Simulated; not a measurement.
BaF$_{2}$ (Fm-3m), a sublattice moved along a line

The calculation used DFT r2SCAN, scalar-relativistic, plane waves, PAW. Cutoff 500 eV, Γ-centred 6×6×6 k-points, Gaussian smearing of 0.05 eV. Spin–orbit coupling is left out, which matters for the heavy elements here. No spin polarisation. Energies are free energies at this smearing, counted from the undisturbed cell; pressure is positive in compression.

Reference structure (as given, not relaxed at this level; it stands at -0.2 GPa):

```
Ba F
1.0
     0.00000    3.10005    3.10005
     3.10005    0.00000    3.10005
     3.10005    3.10005    0.00000
Ba F
1 2
Direct
  0.00000 0.00000 0.00000
  0.25000 0.25000 0.25000
  0.75000 0.75000 0.75000
```

Every F atom is moved by x along the Cartesian unit vector (0.707, -0.707, 0.000); the cell and all other atoms stay fixed.

```
  x (Å)  ΔE (meV/cell) force along x on the moved atoms (eV/Å) pressure (GPa) gap on the mesh (eV)
-0.1000              ?                                     0.38               ?                  7.42
-0.0500            4.6                                     0.19            -0.1                  7.42
 0.0000            0.0                                     0.00            -0.2                  7.42
 0.0125            0.3                                    -0.05            -0.2                  7.42
 0.0250            1.2                                    -0.09            -0.1                  7.42
 0.0375            2.6                                    -0.14            -0.1                  7.42
 0.0625              ?                                    -0.23               ?                  7.42
 0.0750           10.4                                    -0.28             0.0                  7.42
 0.0875           14.2                                    -0.33             0.0                  7.42
```

By symmetry 0.1000 repeats -0.1000, -0.0750 repeats 0.0750, 0.0500 repeats -0.0500, -0.0250 repeats 0.0250 in energy, with the opposite slope along the path.

**Question.** Give the withheld values.

**Answer.** ΔE (meV/cell) at x (Å) = -0.1000: 18.7; pressure (GPa) at x (Å) = -0.1000: 0.1; ΔE (meV/cell) at x (Å) = 0.0625: 7.2; pressure (GPa) at x (Å) = 0.0625: -0.1.

Timing: 9 of the runs behind this (r2SCAN single point; inputs of 3 atoms) needed 3.7 to 15 s of wall time each (median 8.6 s), on one thread of Arm Neoverse V1 or virtual AMD Turin (Zen 5). Launch command: `dft run input.yaml --threads 1 --pin off --max-ram 2560MiB --backend cpu --events-out ev --progress --plain --runs-dir out`. The hosts were shared, so the times are rough. The program was a development build.
